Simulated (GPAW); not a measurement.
ZnCdSeS, 4 atoms in the cell. The structure is trigonal, space group P3m1 (No. 156). The conventional cell has a = 4.108 Å, b = 4.108 Å, c = 6.828 Å, α = 90.00°, β = 90.00°, γ = 120.00°. Around Cd (site symmetry 3m) lie 1 S at 2.56 Å and 3 Se at 2.62 Å. Se (site symmetry 3m) has 1 Zn at 2.49 Å and 3 Cd at 2.62 Å as nearest neighbours. Zn (site symmetry 3m) is surrounded by 3 S at 2.46 Å and 1 Se at 2.49 Å. S (site symmetry 3m) has 3 Zn at 2.46 Å and 1 Cd at 2.56 Å as nearest neighbours. The cell comes from a database or a generator and needn't be the stable form of this composition.

- Program: GPAW 26.7.0
- Task: single point
- Functional: PBE
- Potentials or basis: GPAW PAW data sets (gpaw-data 1.2.1)
- Cutoff: 600 eV
- Basis: pw
- k mesh: 8 × 8 × 4
- Occupations: fermi-dirac, width 0.05 eV
- Spin: no spin polarisation
- Maxiter: 150

Potentials or basis: GPAW PAW data sets (gpaw-data 1.2.1), pw.

Launch:

```bash
$ OMP_NUM_THREADS=1 python run.py
```

Hardware: 1 thread of Arm Neoverse V2 (shared host).

How long does it take, and how much memory?

Run time: 69 s on 1 thread of Arm Neoverse V2, on a shared host, peak memory 0.26 GiB. Counts: scf iterations 11, plane waves 3369, bands 31, k points 35.
